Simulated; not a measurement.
**Cd2TeSe: what symmetry allows forces and stress to be**

```yaml
crystal:
  lattice:
    - [4.47685, 0.00000, 0.00000]
    - [-2.23843, 3.87707, 0.00000]
    - [0.00000, 0.00000, 7.09752]
  atoms:
    - { symbol: Cd, position: [0.66667, 0.33333, 0.48186] }
    - { symbol: Cd, position: [0.00000, 0.00000, 0.01158] }
    - { symbol: Te, position: [0.00000, 0.00000, 0.61968] }
    - { symbol: Se, position: [0.66667, 0.33333, 0.13488] }
```

Theory: DFT PBE, scalar-relativistic, plane waves, PAW.

Cutoff 420 eV; k points 9×9×6 on the computed 4-atom cell (Γ-centred); Gaussian smearing, width 0.05 eV; no spin polarisation.

This distorted cell has space group P3m1, with 6 operations.

Without a calculation: in which directions can each atom feel a force?

A force must be left unchanged by every operation that keeps its atom in place, so it lies in the space that those operations leave fixed. Atoms that the group maps onto each other feel forces of one size.
```
atom site symmetry operations at the site equivalent to atom allowed force (Cartesian)
 Cd1            3m.                       6                   1   along (0.00, 0.00, 1.00)
 Cd2            3m.                       6                   2   along (0.00, 0.00, 1.00)
 Te3            3m.                       6                   3   along (0.00, 0.00, 1.00)
 Se4            3m.                       6                   4   along (0.00, 0.00, 1.00)
```

That leaves 4 independent force components of 12, tied by 1 condition that the forces sum to zero, so 3 remain. A relaxation in this cell that keeps the symmetry moves the atoms in these directions alone.

And the stress tensor?

It must be invariant under the point group, which leaves 2 independent components: yz, xz, xy vanish; xx = yy.

Do the computed values obey this?

Yes. Forces (eV/Å):
```
Cd1  0.000  0.000  0.971
Cd2  0.000  0.000  0.216
Te3  0.000  0.000  0.323
Se4  0.000  0.000 -1.510
```

Stress (GPa, compression positive, xx yy zz yz xz xy): 2.09 2.09 7.06 0.00 0.00 0.00. The program imposes the same operations on density, forces and stress, so this confirms the analysis and is no independent test of the calculation.

Time and hardware: the PBE single point behind this (4 atoms in its input) needed 6.7 s of wall time on one thread (processor not recorded). The program was a development build.
